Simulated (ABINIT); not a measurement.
Here is an ABINIT 10.8.3 (patched build) calculation.

Contents of run.abi:

```
ndtset 2

pp_dirpath "./"
pseudos "Pt.GGA_PBE-JTH.xml, S.GGA_PBE-JTH.xml"

acell 3.49446173 3.49446173 6.11629389 Angstrom
rprim
     1.0000000000     0.0000000000     0.0000000000
     0.0000000000     1.0000000000     0.0000000000
     0.0000000000     0.0000000000     1.0000000000
ntypat 2
znucl 78 16
natom 4
typat 1 1 2 2
xred
     0.0000000000     0.5000000000     0.0000000000
     0.5000000000     0.0000000000     0.5000000000
     0.0000000000     0.0000000000     0.2500000000
     0.0000000000     0.0000000000     0.7500000000

ecut 653.073270 eV
pawecutdg 46.0

ixc -497498
usekden 1
pawxcdev 0

occopt 3
tsmear 0.00183747

nstep 100

iomode 3
prtwf 0
prteig 0
prtebands 0
enunit 1
prtden1 1
prtkden1 1

kptopt1 1
ngkpt1 8 8 5
nshiftk1 1
shiftk1 0.0 0.0 0.0
nband1 20
tolvrs1 1.0e-7

iscf2 -2
getden2 1
getkden2 1
nband2 26
nbdbuf2 4
tolwfr2 1.0e-11
kptopt2 -7
ndivsm2 5
prteig2 1
kptbounds2
     0.0000000000     0.0000000000     0.0000000000
     0.0000000000     0.5000000000     0.0000000000
     0.5000000000     0.5000000000     0.0000000000
     0.0000000000     0.0000000000     0.0000000000
     0.0000000000     0.0000000000     0.5000000000
     0.0000000000     0.5000000000     0.5000000000
     0.5000000000     0.5000000000     0.5000000000
     0.0000000000     0.0000000000     0.5000000000
```

Potentials or basis: JTH PAW PBE v2.0.

Command:

```bash
$ abinit run.abi > log 2>&1
```

Problem. Predict the band gap on the k mesh.

Solution. 0.64 eV, direct.

Problem. Estimate the band gap along the path.

Solution. 0.64 eV, direct.

Stress tensor (GPa, compression positive):
```
0.60 0.00 0.00
0.00 0.60 0.00
0.00 0.00 0.84
```

Caveat: the PAW data sets were made with another functional, which shifts forces and pressure a little; spin-orbit coupling is left out, which moves the levels of the heavy elements; the atomic spheres overlap. r2SCAN opens gaps a little over a GGA but as a rule still falls short of measured ones.

Run time: a run of the r2SCAN band structure behind this (4 atoms in its input) took 7.7 min (wall time) on one thread of Intel Xeon 6975P-C (Granite Rapids). The host was shared with other jobs, which can slow a run.
